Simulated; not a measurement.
I need the levels without and with spin-orbit coupling of AlAs, space group P6_3mc. Use the program's Python interface. Settings (first run): LDA, PAW, cutoff 463 eV, 6×6×4 k-points, fixed occupations.

```yaml
crystal:
  lattice:
    - [4.00239, 0.00000, 0.00000]
    - [-2.00120, 3.46617, 0.00000]
    - [0.00000, 0.00000, 6.57780]
  atoms:
    - { symbol: Al, position: [0.33333, 0.66667, 0.00068] }
    - { symbol: Al, position: [0.66667, 0.33333, 0.50068] }
    - { symbol: As, position: [0.33333, 0.66667, 0.37532] }
    - { symbol: As, position: [0.66667, 0.33333, 0.87532] }
```

Script `soc_alas.py`:
```python
"""What spin-orbit coupling does to the bands of AlAs."""

import warnings

import dft as az

FILLING = "fixed"
KMESH = (6, 6, 4)


def main() -> None:
    warnings.simplefilter("ignore", az.DeckWarning)

    structure = (
        az.Lattice.from_parameters(4.002394, 4.002394, 6.577805, alpha=90, beta=90, gamma=120)
        .space_group(186)
        .atom("Al", [1 / 3, 2 / 3, 0.000683])
        .atom("As", [1 / 3, 2 / 3, 0.375317])
    )

    calculation = (
        structure.calculation()
        .functional(az.Functional.LDA)
        .occupations(FILLING)
        .kpoints(mesh=KMESH, center="gamma")
        .basis(34 * az.Ry)
        .band_table()
    )
    for label, variant in (("scalar-relativistic", calculation), ("spin-orbit", calculation.spin(soc=True))):
        summary = variant.run().report
        zero = summary["band_edges_ev"][0] if summary.get("band_edges_ev") else summary["fermi_energy_ev"]
        near = [round(e - zero, 3) for e in summary["eigenvalues_ev"][0] if abs(e - zero) < 4]
        print(label)
        print("  band edges (eV):", [round(e, 3) for e in summary.get("band_edges_ev") or []] or "none reported")
        print("  levels at k =", summary["kpoints_frac"][0], "within 4 eV of the zero:", near)


if __name__ == "__main__":
    main()
```

`python soc_alas.py` gives:
```text
scalar-relativistic
  band edges (eV): [6.155, 7.809]
  levels at k = [0.0, 0.0, 0.0] within 4 eV of the zero: [-0.964, -0.964, -0.123, -0.0, 0.0, 1.662, 1.815, 3.95, 3.95]
spin-orbit
  band edges (eV): [6.259, 7.809]
  levels at k = [0.0, 0.0, 0.0] within 4 eV of the zero: [-1.158, -1.158, -0.982, -0.982, -0.37, -0.37, -0.074, -0.074, -0.0, 0.0, 1.558, 1.558, 1.712, 1.712, 3.837, 3.837, 3.852, 3.852]
```

The computed bands are complete only to about 3.0 eV above the Fermi level. The structure comes from a database of computed cells and needn't be a stable or known phase. Gaps and levels are Kohn-Sham values on a finite set of k-points. With spin-orbit coupling each level holds one electron and, with inversion or at time-reversal points, comes in pairs; a window in energy can cut a split set. Processor time in the engine: 16 s on 1 thread of Intel(R) Xeon(R) Processor @ 2.30GHz (shared host), peak memory 0.75 GiB.
